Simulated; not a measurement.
## Debugging a calculation of NbP2

Intended: NbP2, PBEsol, plane waves and PAW. The input:

```yaml
crystal:
  lattice:
    - [4.4440017392, -1.6518649596, 0.0]
    - [4.4440017392, 1.6518649596, 0.0]
    - [-3.6822424675, 0.0, 6.6228937678]
  atoms:
    - { symbol: Nb, position: [0.84014981, 0.84014981, 0.79883344] }
    - { symbol: Nb, position: [0.15985019, 0.15985019, 0.20116656] }
    - { symbol: P, position: [0.59729157, 0.59729157, 0.90151873] }
    - { symbol: P, position: [0.40270843, 0.40270843, 0.09848127] }
    - { symbol: P, position: [0.13267672, 0.13267672, 0.52639047] }
    - { symbol: P, position: [0.86732328, 0.86732328, 0.47360953] }
basis:
  ecutwfc: 420
kpoints:
  mp_grid: { grid: [12, 12, 6] }
hamiltonian:
  xc: pbesol
scf:
  occupations: { method: gaussian, width: 0.1 }
output:
  forces: true
  stress: true
  eigenvalues: true
magnetization:
  spin_orbit: true
```

Command:

```bash
dft run input.yaml --threads 1 --pin off --max-ram 2560MiB --backend cpu --events-out ev --progress --plain --runs-dir out
```

Output, shortened:

```text
Error: inconsistent input (magnetization.spin_orbit, magnetization.noncollinear): true requires noncollinear: true — spin–orbit coupling acts on 2-spinor wavefunctions; set both flags
```

Question: Why did this happen?

Answer: The fault is spin-orbit coupling without non-collinear spin. The coupling acts on two-component spinors. The cure is the spin-orbit key removed, as no coupling was intended (to keep it, non-collinear spin must be switched on).

Mended input, as a difference:

```diff
-magnetization:
-  spin_orbit: true
```

The mended run converges, with a pressure of -5.49 GPa, a largest force of 0.319 eV/Å, no gap.

Time of the mended run: 36 s on 1 thread of Intel(R) Xeon(R) Processor @ 2.70GHz (shared host), peak memory 0.73 GiB.